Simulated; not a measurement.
Cell and atoms are relaxed with the symmetry kept. Start:

```
CELL_PARAMETERS angstrom
4.80400 0.00000 0.00000
-2.40200 4.16039 0.00000
0.00000 0.00000 4.11900
ATOMIC_POSITIONS crystal
Ba 0.00000 0.00000 0.00000
Au 0.33333 0.66667 0.50000
Au 0.66667 0.33333 0.50000
```

Computed with DFT PBEsol, scalar-relativistic, plane waves, PAW.

Settings: cutoff 420 eV, Γ-centred mesh 12×12×10 on the computed 3-atom cell, Gaussian smearing of 0.10 eV; no spin polarisation.

**Question.** What does it relax to?

**Answer.** The volume goes down by 0.30 Å³/atom to 27.14 Å³/atom, and the energy falls by 0.7 meV/atom. Final structure:
```
Ba Au
1.0
     4.78378    0.00000    0.00000
    -2.39189    4.14288    0.00000
     0.00000    0.00000    4.10890
Ba Au
1 2
Direct
  0.00000 0.00000 0.00000
  0.33333 0.66667 0.50000
  0.66667 0.33333 0.50000
```

Course of the relaxation (steps run on the plane waves of an earlier cell, and the basis is chosen afresh near the end, so energy and pressure can step there; trial steps that raised the energy were taken back; energies are free energies):

| step | E − E_final (meV/atom) | P (GPa) | V (Å³/atom) |
| --- | --- | --- | --- |
| 1 | 0.7 | -0.68 | 27.44 |
| 2 | 0.1 | 0.31 | 27.01 |
| 3 | 0.0 | -0.01 | 27.14 |
| 4 | 0.0 | -0.01 | 27.14 |

Spin–orbit coupling is left out, which can shift energies with elements as heavy as these.

A run of the PBEsol cell relaxation behind this (3 atoms in its input) needed 65 s (wall time) on one thread of Arm Neoverse V2, with a peak memory of 0.51 GiB. Command: `dft run input.yaml --threads 1 --pin off --max-ram 2560MiB --backend cpu --events-out ev --progress --plain --runs-dir out`. The host was shared, so the time is rough. The program was a development build.
